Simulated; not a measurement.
**LaNiO3**

Level of theory: DFT, PBE, scalar-relativistic, collinear spin; plane waves to 420 eV with PAW datasets, 6×6×6 k-mesh, Gaussian smearing of 0.05 eV; PAW files: the program's generated set soft_2.

```yaml
crystal:
  lattice:
    - [2.75203, 1.58888, 4.36956]
    - [-2.75203, 1.58888, 4.36956]
    - [0.00000, -3.17777, 4.36956]
  atoms:
    - { symbol: La, position: [0.25000, 0.25000, 0.25000] }
    - { symbol: La, position: [0.75000, 0.75000, 0.75000] }
    - { symbol: Ni, position: [0.00000, 0.00000, 0.00000] }
    - { symbol: Ni, position: [0.50000, 0.50000, 0.50000] }
    - { symbol: O, position: [0.80709, 0.69291, 0.25000] }
    - { symbol: O, position: [0.25000, 0.80709, 0.69291] }
    - { symbol: O, position: [0.69291, 0.25000, 0.80709] }
    - { symbol: O, position: [0.19291, 0.30709, 0.75000] }
    - { symbol: O, position: [0.75000, 0.19291, 0.30709] }
    - { symbol: O, position: [0.30709, 0.75000, 0.19291] }
```

The chain of runs began from a cell as deposited in COD, expanded in volume.

Magnetic state: ferromagnetic, site spin moments Ni 0.36 μB.

Cell and atoms are those of this level's equilibrium.

The cell has space group R-3c (read at 0.01 Å). In it the stress is 0.00, 0.00, 0.00, 0.00, 0.00, 0.00 GPa and the largest force component 0.000 eV/Å. Each change below starts from this cell, without further relaxation. Stress is in GPa, positive in compression, in the order xx, yy, zz, yz, xz, xy; energies are counted from the cell above and are free energies with the smearing's entropy, which match forces and stress in a metal.

Problem. One atom was moved along a Cartesian axis, and these forces appeared. Which atom, and about how far?
| atom | Fx (eV/Å) | Fy | Fz |
| --- | --- | --- | --- |
| La1 | 0.008 | 0.025 | 0.001 |
| La2 | 0.007 | 0.011 | -0.006 |
| Ni3 | -0.003 | 0.029 | -0.010 |
| Ni4 | -0.026 | 0.040 | -0.027 |
| O5 | -0.018 | 0.030 | -0.003 |
| O6 | 0.002 | 0.002 | -0.001 |
| O7 | 0.021 | -0.150 | 0.052 |
| O8 | 0.015 | 0.001 | 0.019 |
| O9 | -0.005 | 0.018 | -0.029 |
| O10 | -0.001 | -0.005 | 0.003 |

Solution. Atom 7 (O) is moved by 0.02 Å along y; the energy changes by 1.5 meV per cell.

Problem. What happens when atom 9 (O) is moved by 0.05 Å along z?

Solution. The energy changes by 8.2 meV per cell, and the force on it along the shift is -0.329 eV/Å (−F/u = 6.58 eV/Å²). Stress: 0.07, 0.01, 0.05, 0.02, -0.03, 0.00.
| atom | Fx (eV/Å) | Fy | Fz |
| --- | --- | --- | --- |
| La1 | -0.024 | -0.013 | -0.010 |
| La2 | 0.007 | 0.005 | 0.030 |
| Ni3 | -0.069 | -0.038 | 0.081 |
| Ni4 | -0.084 | -0.049 | 0.098 |
| O5 | -0.069 | 0.025 | 0.076 |
| O6 | 0.016 | 0.010 | -0.002 |
| O7 | -0.014 | -0.072 | 0.076 |
| O8 | 0.004 | 0.010 | -0.010 |
| O9 | 0.222 | 0.124 | -0.329 |
| O10 | 0.010 | -0.002 | -0.010 |
In a harmonic crystal the energy would rise by −½F·u = ½ × 6.58 × 0.05² eV = 8.2 meV, which matches.

Problem. What stress follows from an engineering strain of -1 % in yy, atoms carried along?

Solution. 1.38, 3.20, 1.21, 0.05, 0.00, 0.00 GPa; the energy changes by 11.4 meV per cell.
| atom | Fx (eV/Å) | Fy | Fz |
| --- | --- | --- | --- |
| La1 | -0.071 | 0.000 | 0.000 |
| La2 | 0.071 | 0.000 | 0.000 |
| Ni3 | 0.000 | 0.000 | 0.000 |
| Ni4 | 0.000 | 0.000 | 0.000 |
| O5 | 0.012 | 0.000 | 0.000 |
| O6 | 0.038 | -0.051 | -0.004 |
| O7 | 0.038 | 0.051 | 0.004 |
| O8 | -0.012 | 0.000 | 0.000 |
| O9 | -0.038 | 0.051 | 0.004 |
| O10 | -0.038 | -0.051 | -0.004 |
The change of the stress over the strain gives a clamped-atom stiffness of about 319 GPa for this component, a secant value that lies under the elastic constant in tension and over it in compression, by several per cent for each per cent of strain.
In a harmonic crystal the energy would rise by V(½Cε² − σ₀ε), with σ₀ the stress of the unstrained cell, = 11.4 meV, which matches.

Problem. A single strain component, atoms carried along, gave the stress 0.02, 0.01, 0.02, 0.00, -0.87, 0.05. Which component, and about how large?

Solution. An engineering strain of 1 % in xz; the energy changes by 3.2 meV per cell.

Problem. All atoms and the cell are disturbed at random:
```
CELL_PARAMETERS angstrom
2.78042 1.57804 4.37890
-2.73757 1.62203 4.33592
0.05952 -3.16522 4.34474
ATOMIC_POSITIONS crystal
La 0.24469 0.26256 0.25182
La 0.76130 0.73841 0.74061
Ni 0.02161 0.99821 0.98286
Ni 0.49677 0.50035 0.51236
O 0.79906 0.68355 0.26059
O 0.27273 0.80735 0.68621
O 0.68034 0.25494 0.81750
O 0.18276 0.31736 0.75086
O 0.74467 0.18807 0.29941
O 0.29607 0.74919 0.19778
```
Give the energy change, the stress and the forces.

Solution. 335.2 meV per cell; stress 3.28, 0.84, 2.26, -0.53, -1.50, 1.18 GPa. Spin moments: Ni 0.41, 0.32 μB.
| atom | Fx (eV/Å) | Fy | Fz |
| --- | --- | --- | --- |
| La1 | 0.561 | -0.108 | -0.232 |
| La2 | -0.971 | -0.135 | 0.265 |
| Ni3 | -1.145 | -1.593 | -0.235 |
| Ni4 | 0.709 | 0.615 | -1.106 |
| O5 | 0.144 | 0.702 | 0.297 |
| O6 | -0.522 | -0.006 | 0.028 |
| O7 | 0.601 | 0.512 | -0.074 |
| O8 | 0.467 | 0.328 | 0.252 |
| O9 | -0.206 | -0.306 | 0.521 |
| O10 | 0.362 | -0.007 | 0.283 |

These numbers lack spin–orbit coupling. The run wasn't fully tested for a lower electronic state. Site moments are of spin, integrated over atomic spheres. Compounds of this kind are often insulators, so the metal found may come from the functional, which lacks a U or exact exchange, or from the structure.

Time and hardware: 6 timed runs behind this (inputs of 10 atoms) needed 27 to 89 s of wall time each (median 53 s), on 4 threads of Arm Neoverse V2. Launch command: `dft run input.yaml --threads 4 --pin off --max-ram 8192MiB --backend cpu --events-out ev --progress --plain --runs-dir out`. The hosts were shared, and the program was a development build.
